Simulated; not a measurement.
The cell is a 2-atom cell of SiGe (F-43m) from a materials database; cell and atoms were relaxed with r2SCAN. Space group F-43m (No. 216), cubic; conventional cell a = 5.545 Å, 21.31 Å³ an atom. Si is surrounded by 4 Ge at 2.40 Å; Ge is surrounded by 4 Si at 2.40 Å.

```cif
data_structure
_symmetry_space_group_name_H-M 'F-43m'
_symmetry_Int_Tables_number 216
_cell_length_a 5.5447
_cell_length_b 5.5447
_cell_length_c 5.5447
_cell_angle_alpha 90.000
_cell_angle_beta 90.000
_cell_angle_gamma 90.000
_cell_volume 170.46
loop_
_atom_site_label
_atom_site_type_symbol
_atom_site_symmetry_multiplicity
_atom_site_Wyckoff_symbol
_atom_site_fract_x
_atom_site_fract_y
_atom_site_fract_z
_atom_site_occupancy
Si1 Si 4 a 0.00000 0.00000 0.00000 1
Ge1 Ge 4 c 0.25000 0.25000 0.25000 1
```

The questions ask for values computed with a plane-wave code on this geometry. (Simulation; no magnetic order is allowed.)

Given (8×8×8 mesh): The LDA gap is indirect, 0.47 eV (Γ to Γ–X (0.84 of the way from Γ)), below the direct gap of 1.45 eV at Γ.

Q: Estimate the gap with PBE on 8×8×8.

A: PBE gives an indirect gap of 0.57 eV, from Γ to Γ–X (0.80 of the way from Γ); the least direct gap is 1.65 eV at Γ. The gap differs by +0.10 eV from LDA's.

Q: What does HSE06 give for the gap (6×6×6 mesh)?

A: With HSE06 the valence top lies at Γ and the conduction bottom at Γ–X (0.84 of the way from Γ), 1.10 eV higher; the smallest vertical gap, at Γ, is 2.55 eV. The gap differs by +0.63 eV from LDA's.

Q: What does Hartree-Fock give for the gap (6×6×6 mesh)?

A: The Hartree-Fock gap is indirect, 6.12 eV (Γ to Γ–X (0.84 of the way from Γ)), below the direct gap of 8.63 eV at Γ–L (0.33 of the way from Γ). The gap differs by +5.65 eV from LDA's.

Q: Order these levels by the gap that they give, smallest first.
A. PBE0
B. LDA
C. PBE
D. DDH-PBE0
E. Hartree-Fock
F. r2SCAN
G. HSE06

A: B (0.47 eV), C (0.57 eV), F (0.77 eV), D (0.87 eV), G (1.10 eV), A (1.74 eV), E (6.12 eV).

Q: Roughly how does the cost of the PBE0 run (6×6×6) compare with r2SCAN's (8×8×8)?

A: About 21 times as much (3 core-minutes against 9 core-seconds, on 2 threads of Arm Neoverse N1, with other jobs on the host).

Q: What are ε∞ and the Born charges with r2SCAN?

A: ε∞: 12.95 in all directions. Born charges, averaged over directions: Si +0.16, Ge -0.16 e.

Q: Going by these computed values, what does each step up buy?

A: r2SCAN covers 38 % of the step from PBE to HSE06, while HSE06 needs about 21 times r2SCAN's cost (on a coarser mesh). Among these functionals the gap stays indirect.

Where an edge lies off the special points, it is a point of the mesh or the k point where a search put PBE's edge or least direct gap, reused for the other functionals, whose own edges may lie a little apart; PBE's own value is read along its path and can be a few hundredths of an eV high.

The meshes of the hybrids are coarse, so their gaps aren't converged to the digits shown.

Set aside, since their points miss a band edge that the other levels read or their mesh is too coarse: LC-ωPBE.
